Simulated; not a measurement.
## VAgO₃: Field gradients at the nuclei

The cell is a Materials Project structure (computed, not necessarily an observed phase).

```
V Ag O
1.0
     5.36989   -4.95391    0.00000
     5.36989    4.95391    0.00000
    -2.10867    0.00000    5.40619
V Ag O
4 4 12
Direct
  0.90163 0.73435 0.26632
  0.26565 0.09837 0.23368
  0.09837 0.26565 0.73368
  0.73435 0.90163 0.76632
  0.73729 0.26271 0.25000
  0.26271 0.73729 0.75000
  0.41519 0.58481 0.25000
  0.58481 0.41519 0.75000
  0.83734 0.90509 0.52025
  0.09491 0.16266 0.97975
  0.16266 0.09491 0.47975
  0.90509 0.83734 0.02025
  0.11178 0.63091 0.36025
  0.36909 0.88822 0.13975
  0.88822 0.36909 0.63975
  0.63091 0.11178 0.86025
  0.56971 0.73132 0.65345
  0.26868 0.43029 0.84655
  0.43029 0.26868 0.34655
  0.73132 0.56971 0.15345
```

Sites (sets of like atoms) are named by element and the number of their first atom in this list.

Level of theory: DFT, r2SCAN, plane waves and PAW, scalar-relativistic, 500 eV cutoff, Γ-centred 3×3×4 k-points, Fermi–Dirac smearing 0.02 eV.

Conventions: |V_zz| ≥ |V_yy| ≥ |V_xx|, η = (V_xx − V_yy)/V_zz, C_Q = eQV_zz/h. Directions are in the Cartesian axes of the cell vectors above, for the atom listed; none is given where the gradient is under 0.02 or η is above 0.95.

(1) Give the quadrupolar parameters of the distinct sites.

Answers

(1) 

| site | first atom | first shell | V_zz (10²¹ V/m²) | η | direction of V_zz (x, y, z) |
| --- | --- | --- | --- | --- | --- |
| V | 1 | 4 O at 1.68–1.80 Å | -3.12 | 0.36 | -0.57 0.74 -0.36 |
| Ag5 | 5 | 4 O at 2.19–2.45 Å; also 4 O at 3.31–3.33 Å | -10.15 | 0.51 | 0.26 0.00 0.97 |
| Ag7 | 7 | 6 O at 2.31–2.51 Å | -3.60 | 0.36 | 0.60 0.00 0.80 |
| O9 | 9 | 2 V at 1.79–1.80 Å, angle 137°; also 2 Ag at 3.31–3.33 Å | 3.54 | 0.60 | -0.32 0.56 0.76 |
| O13 | 13 | 1 V at 1.68 Å; also 2 Ag at 2.19–2.44 Å | -4.43 | 0.39 | 0.79 0.61 -0.01 |
| O17 | 17 | 1 V at 1.68 Å; also 3 Ag at 2.31–2.51 Å | -3.52 | 0.20 | -0.28 0.95 0.10 |

At O9 V_zz runs parallel to the line that joins its two neighbours (within 5°).

The largest force is 0.6 eV/Å, so the atoms aren't at the calculated equilibrium and relaxing them would move these values. Without spin–orbit coupling (the program notes it for Ag) the gradients can shift by some per cent, and by up to a factor of two, as the program warns.

The run took 2 min of wall time (2 min of CPU time) and 1.2 GiB at its peak, on 1 thread of Arm Neoverse V1 (aarch64; 8 cores open to the job, memory cap 2.5 GiB, no GPU), a shared host with a load of 0.4 a core.
